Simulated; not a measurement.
ThSiO₄: which input changes reach the field gradients?

Cell: an entry of the Crystallography Open Database (COD), atoms as given.

```cif
data_ThSiO4
_symmetry_space_group_name_H-M 'I4_1/amd:1'
_symmetry_Int_Tables_number 141
_cell_length_a 7.1328
_cell_length_b 7.1328
_cell_length_c 6.3188
_cell_angle_alpha 90.000
_cell_angle_beta 90.000
_cell_angle_gamma 90.000
loop_
_atom_site_label
_atom_site_type_symbol
_atom_site_symmetry_multiplicity
_atom_site_Wyckoff_symbol
_atom_site_fract_x
_atom_site_fract_y
_atom_site_fract_z
Th Th 4 a 0.0000 0.5000 0.2500
Si Si 4 b 0.5000 0.0000 0.2500
O O 16 h 0.5000 0.3232 0.8354
```

One atom of each set is listed; the run and its k-mesh use a cell of 12 atoms with edges of 5.95, 5.95, 5.95 Å.

Reference run. Method: Kohn–Sham DFT, PBE, plane waves and PAW, scalar-relativistic, 420 eV cutoff, Γ-centred 5×5×5 k-points, Fermi–Dirac smearing 0.02 eV.

It gives V_zz (10²¹ V/m²) Th -10.78 (η 0.00), O 4.87 (η 0.22), Si -1.74 (η 0.00). Each of these runs changes the input as listed (caps on SCF iterations aside):

A. scf.occupations.width: 0.02 → not typed; scf.occupations.method: fermi_dirac → tetrahedron_uncorrected; total_charge: not typed → 1
B. scf.mixing.algorithm: not typed → broyden; scf.mixing.beta: not typed → 0.05; scf.initial_density.chi_scale: not typed → 0.3

**Question.** How does each run end, and how far do the gradients move?

**Answer.** 

| run | Th V_zz (η) | O V_zz (η) | Si V_zz (η) | largest change of a gradient tensor, all atoms | note |
| --- | --- | --- | --- | --- | --- |
| A | -18.27 (0.00) | 3.29 (0.32) | -1.75 (0.00) | 7.50 | converged; cell charge +1 on a uniform background; no gap left; odd number of electrons without spin polarisation |
| B | -10.77 (0.00) | 4.87 (0.22) | -1.74 (0.00) | 0.00 | converged |

Run A moves them most, on Th (V_zz from -10.78 to -18.27).

Run A changes scf.occupations, total_charge together, so the table can't tell their shares apart.

On the reference run: At this cell the principal stresses reach 5 GPa in size with PBE, which can matter for small gradients. The largest force is 0.4 eV/Å, so the atoms aren't at the calculated equilibrium and relaxing them would move these values. Spin–orbit coupling is left out, which shifts gradients on Th by tens of per cent.

Cost: 3 timed runs behind this (inputs of 12 atoms) took 11 to 28 s of wall time each, on one thread of AMD EPYC 7R43 (Zen 3). Launch command: `dft run input.yaml --threads 1 --pin off --max-ram 3072MiB --backend cpu --events-out ev --progress --plain --runs-dir out`. The hosts were shared, so the times are rough. The program was a development build.
